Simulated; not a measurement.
Swapping elements in the structure of Cd

Level of theory: DFT PBE, scalar-relativistic, plane waves, PAW. (420 eV cutoff, 18×18×4 k-mesh, Gaussian smearing of 0.10 eV, no spin polarisation)

Starting point, cell and atoms relaxed:

```cif
data_structure
_symmetry_space_group_name_H-M 'P 1'
_symmetry_Int_Tables_number 1
_cell_length_a 3.0320
_cell_length_b 3.0320
_cell_length_c 11.5393
_cell_angle_alpha 90.000
_cell_angle_beta 90.000
_cell_angle_gamma 120.000
_cell_volume 91.87
loop_
_atom_site_label
_atom_site_type_symbol
_atom_site_fract_x
_atom_site_fract_y
_atom_site_fract_z
_atom_site_occupancy
Cd1 Cd 0.00000 0.00000 0.00000 1
Cd2 Cd 0.33333 0.66667 0.25000 1
Cd3 Cd 0.00000 0.00000 0.50000 1
Cd4 Cd 0.66667 0.33333 0.75000 1
```

Each substitution replaces an element on all its sites; cell and atoms are then relaxed within the symmetry of the start. The crystals needn't be the stable forms of their compositions. Mesh and smearing follow each crystal's size and gap, and collinear spin was kept, from parallel moments, in Fe alone; the others ran without spin polarisation.

Energies of formation count from the elements' standard states in the same functional (gases as molecules, bromine and mercury as crystals, carbon as graphite, phosphorus as black phosphorus), at zero temperature and without zero-point motion.

(1) Rank these by volume per atom, smallest first. Some differ by less than 0.5 %, which is a tie at this accuracy.
A. Sn (Cd→Sn)
B. Mg (Cd→Mg)
C. Cd (the start)
D. Fe (Cd→Fe)
E. Sr (Cd→Sr)

(2) Rank them by formation energy in this structure, most negative first. Some lie within 10 meV/atom of each other, which is a tie at this accuracy.
A. Fe (Cd→Fe)
B. Sr (Cd→Sr)
C. Mg (Cd→Mg)
D. Cd (the start)
E. Sn (Cd→Sn)

## Answers

(1) D (12.05 Å³), C (22.97 Å³), B (22.97 Å³), A (28.00 Å³), E (55.05 Å³).

(2) B (0.002 eV/atom), D (0.003 eV/atom), C (0.005 eV/atom), E (0.069 eV/atom), A (0.180 eV/atom).

Timing: 10 of the runs behind this needed 2.9 s to 4.4 min of wall time each (median 24 s), on one thread of Arm Neoverse V2 or Intel Xeon Platinum 8259CL (Skylake/Cascade Lake), where recorded. Launch command of the longest: `dft run input.yaml --threads 1 --pin off --max-ram 2560MiB --backend cpu --events-out ev --progress --plain --runs-dir out`. Some hosts were shared, so the times are rough. The program was a development build.
